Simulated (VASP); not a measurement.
A run of VASP 6.6.1:

Contents of CoH.cif:

```cif
data_CoH
_cell_length_a 3.68592342
_cell_length_b 3.68592342
_cell_length_c 3.68592342
_cell_angle_alpha 90.00000000
_cell_angle_beta 90.00000000
_cell_angle_gamma 90.00000000
_space_group_name_H-M_alt 'Fm-3m'
_space_group_name_Hall '-F 4 2 3'
_space_group_IT_number 225
loop_
_space_group_symop_operation_xyz
'x,y,z'
'-x,-y,-z'
'-y,x,z'
'y,-x,-z'
'-x,-y,z'
'x,y,-z'
'y,-x,z'
'-y,x,-z'
'x,-y,-z'
'-x,y,z'
'-y,-x,-z'
'y,x,z'
'-x,y,-z'
'x,-y,z'
'y,x,-z'
'-y,-x,z'
'z,x,y'
'-z,-x,-y'
'z,-y,x'
'-z,y,-x'
'z,-x,-y'
'-z,x,y'
'z,y,-x'
'-z,-y,x'
'-z,x,-y'
'z,-x,y'
'-z,-y,-x'
'z,y,x'
'-z,-x,y'
'z,x,-y'
'-z,y,x'
'z,-y,-x'
'y,z,x'
'-y,-z,-x'
'x,z,-y'
'-x,-z,y'
'-y,z,-x'
'y,-z,x'
'-x,z,y'
'x,-z,-y'
'-y,-z,x'
'y,z,-x'
'-x,-z,-y'
'x,z,y'
'y,-z,-x'
'-y,z,x'
'x,-z,y'
'-x,z,-y'
'x,y+1/2,z+1/2'
'-x,-y+1/2,-z+1/2'
'-y,x+1/2,z+1/2'
'y,-x+1/2,-z+1/2'
'-x,-y+1/2,z+1/2'
'x,y+1/2,-z+1/2'
'y,-x+1/2,z+1/2'
'-y,x+1/2,-z+1/2'
'x,-y+1/2,-z+1/2'
'-x,y+1/2,z+1/2'
'-y,-x+1/2,-z+1/2'
'y,x+1/2,z+1/2'
'-x,y+1/2,-z+1/2'
[... 41 lines left out ...]
'y+1/2,-x,z+1/2'
'-y+1/2,x,-z+1/2'
'x+1/2,-y,-z+1/2'
'-x+1/2,y,z+1/2'
'-y+1/2,-x,-z+1/2'
'y+1/2,x,z+1/2'
'-x+1/2,y,-z+1/2'
'x+1/2,-y,z+1/2'
'y+1/2,x,-z+1/2'
'-y+1/2,-x,z+1/2'
'z+1/2,x,y+1/2'
'-z+1/2,-x,-y+1/2'
'z+1/2,-y,x+1/2'
'-z+1/2,y,-x+1/2'
'z+1/2,-x,-y+1/2'
'-z+1/2,x,y+1/2'
'z+1/2,y,-x+1/2'
'-z+1/2,-y,x+1/2'
'-z+1/2,x,-y+1/2'
'z+1/2,-x,y+1/2'
'-z+1/2,-y,-x+1/2'
'z+1/2,y,x+1/2'
'-z+1/2,-x,y+1/2'
'z+1/2,x,-y+1/2'
'-z+1/2,y,x+1/2'
'z+1/2,-y,-x+1/2'
'y+1/2,z,x+1/2'
'-y+1/2,-z,-x+1/2'
'x+1/2,z,-y+1/2'
'-x+1/2,-z,y+1/2'
'-y+1/2,z,-x+1/2'
'y+1/2,-z,x+1/2'
'-x+1/2,z,y+1/2'
'x+1/2,-z,-y+1/2'
'-y+1/2,-z,x+1/2'
'y+1/2,z,-x+1/2'
'-x+1/2,-z,-y+1/2'
'x+1/2,z,y+1/2'
'y+1/2,-z,-x+1/2'
'-y+1/2,z,x+1/2'
'x+1/2,-z,y+1/2'
'-x+1/2,z,-y+1/2'
'x+1/2,y+1/2,z'
'-x+1/2,-y+1/2,-z'
'-y+1/2,x+1/2,z'
'y+1/2,-x+1/2,-z'
'-x+1/2,-y+1/2,z'
'x+1/2,y+1/2,-z'
'y+1/2,-x+1/2,z'
'-y+1/2,x+1/2,-z'
'x+1/2,-y+1/2,-z'
'-x+1/2,y+1/2,z'
'-y+1/2,-x+1/2,-z'
'y+1/2,x+1/2,z'
'-x+1/2,y+1/2,-z'
'x+1/2,-y+1/2,z'
'y+1/2,x+1/2,-z'
'-y+1/2,-x+1/2,z'
'z+1/2,x+1/2,y'
'-z+1/2,-x+1/2,-y'
'z+1/2,-y+1/2,x'
'-z+1/2,y+1/2,-x'
'z+1/2,-x+1/2,-y'
'-z+1/2,x+1/2,y'
'z+1/2,y+1/2,-x'
'-z+1/2,-y+1/2,x'
'-z+1/2,x+1/2,-y'
'z+1/2,-x+1/2,y'
'-z+1/2,-y+1/2,-x'
'z+1/2,y+1/2,x'
'-z+1/2,-x+1/2,y'
'z+1/2,x+1/2,-y'
'-z+1/2,y+1/2,x'
'z+1/2,-y+1/2,-x'
'y+1/2,z+1/2,x'
'-y+1/2,-z+1/2,-x'
'x+1/2,z+1/2,-y'
'-x+1/2,-z+1/2,y'
'-y+1/2,z+1/2,-x'
'y+1/2,-z+1/2,x'
'-x+1/2,z+1/2,y'
'x+1/2,-z+1/2,-y'
'-y+1/2,-z+1/2,x'
'y+1/2,z+1/2,-x'
'-x+1/2,-z+1/2,-y'
'x+1/2,z+1/2,y'
'y+1/2,-z+1/2,-x'
'-y+1/2,z+1/2,x'
'x+1/2,-z+1/2,y'
'-x+1/2,z+1/2,-y'
loop_
_atom_site_label
_atom_site_type_symbol
_atom_site_symmetry_multiplicity
_atom_site_Wyckoff_symbol
_atom_site_fract_x
_atom_site_fract_y
_atom_site_fract_z
_atom_site_occupancy
Co1 Co 4 a 0.0000000000 0.0000000000 0.0000000000 1
H1 H 4 b 0.5000000000 0.0000000000 0.0000000000 1
```

Contents of POSCAR:

```
Co H 
 1.0000000000000000
     3.6859234200000000    0.0000000000000000    0.0000000000000000
     0.0000000000000000    3.6859234200000000    0.0000000000000000
     0.0000000000000000    0.0000000000000000    3.6859234200000000
 Co  H  
   4   4
Cartesian
  0.0000000000000000  0.0000000000000000  0.0000000000000000
  0.0000000000000000  1.8429617100000000  1.8429617100000000
  1.8429617100000000  0.0000000000000000  1.8429617100000000
  1.8429617100000000  1.8429617100000000  0.0000000000000000
  1.8429617100000000  0.0000000000000000  0.0000000000000000
  0.0000000000000000  1.8429617100000000  0.0000000000000000
  0.0000000000000000  0.0000000000000000  1.8429617100000000
  1.8429617100000000  1.8429617100000000  1.8429617100000000
```

Contents of INCAR.step1:

```
SYSTEM = CoH
PREC     = Accurate       ! precision mode
ENCUT    = 900            ! plane-wave cutoff, eV
EDIFF    = 1E-6           ! SCF threshold, eV
ISMEAR   = 0              ! smearing method
SIGMA    = 0.05           ! smearing width, eV
LREAL    = .FALSE.        ! projectors in reciprocal space
LASPH    = .TRUE.         ! aspherical terms in the spheres
NELM     = 120            ! most SCF steps
ALGO     = Normal         ! electronic algorithm
ISIF     = 2              ! what is computed and relaxed
LWAVE    = .FALSE.        ! write WAVECAR
LCHARG   = .TRUE.         ! write CHGCAR
ISPIN    = 2              ! spin polarisation
MAGMOM   = 2 2 2 2 0 0 0 0 ! initial moments
NUPDOWN  = 0              ! fixed moment
LMAXMIX  = 4              ! l up to which the mixer works
LDAU     = .TRUE.         ! DFT+U
LDAUTYPE = 2            
LDAUL    = 2 -1           ! shell
LDAUU    = 3.5 0          ! U, eV
LDAUJ    = 0 0          
LDAUPRINT= 1            
GGA      = PE             ! functional
IVDW     = 12             ! dispersion correction
NBANDS   = 34             ! bands
```

File KPOINTS.step1:

```
regular mesh
0
G
  7 7 7
  0 0 0
```

Contents of INCAR.step2:

```
SYSTEM = CoH
PREC     = Accurate       ! precision mode
ENCUT    = 900            ! plane-wave cutoff, eV
EDIFF    = 1E-6           ! SCF threshold, eV
ISMEAR   = -5             ! smearing method
SIGMA    = 0.05           ! smearing width, eV
LREAL    = .FALSE.        ! projectors in reciprocal space
LASPH    = .TRUE.         ! aspherical terms in the spheres
NELM     = 120            ! most SCF steps
ALGO     = Normal         ! electronic algorithm
ISIF     = 2              ! what is computed and relaxed
LWAVE    = .FALSE.        ! write WAVECAR
LCHARG   = .FALSE.        ! write CHGCAR
ISPIN    = 2              ! spin polarisation
MAGMOM   = 2 2 2 2 0 0 0 0 ! initial moments
LORBIT   = 10             ! projections on sites
NUPDOWN  = 0              ! fixed moment
LMAXMIX  = 4              ! l up to which the mixer works
LDAU     = .TRUE.         ! DFT+U
LDAUTYPE = 2            
LDAUL    = 2 -1           ! shell
LDAUU    = 3.5 0          ! U, eV
LDAUJ    = 0 0          
LDAUPRINT= 1            
GGA      = PE             ! functional
IVDW     = 12             ! dispersion correction
NBANDS   = 34             ! bands
NEDOS    = 2001           ! points of the DOS
ICHARG   = 11             ! starting density
```

KPOINTS.step2

```
regular mesh
0
G
  11 11 11
  0 0 0
```

Potentials or basis: VASP PAW PBE potentials, release 64 (Co, H_h).

Run with:

```bash
$ ase convert -i cif -o vasp CoH.cif POSCAR
$ cat potpaw_PBE.64/Co/POTCAR potpaw_PBE.64/H_h/POTCAR > POTCAR
$ cp INCAR.step1 INCAR
$ cp KPOINTS.step1 KPOINTS
$ mpirun -np 1 vasp_std > vasp.out
$ cp INCAR.step2 INCAR
$ cp KPOINTS.step2 KPOINTS
$ mpirun -np 1 vasp_std > vasp.out
```

Hardware: 1 thread of Intel(R) Xeon(R) 6975P-C (Granite Rapids), on a shared host.

**Question.** Estimate the wall time of this run.

**Answer.** Wall time 2.8 min on 1 thread of Intel(R) Xeon(R) 6975P-C (Granite Rapids), on a shared host, peak memory 0.44 GiB. Counts: scf iterations 8, k points 56.
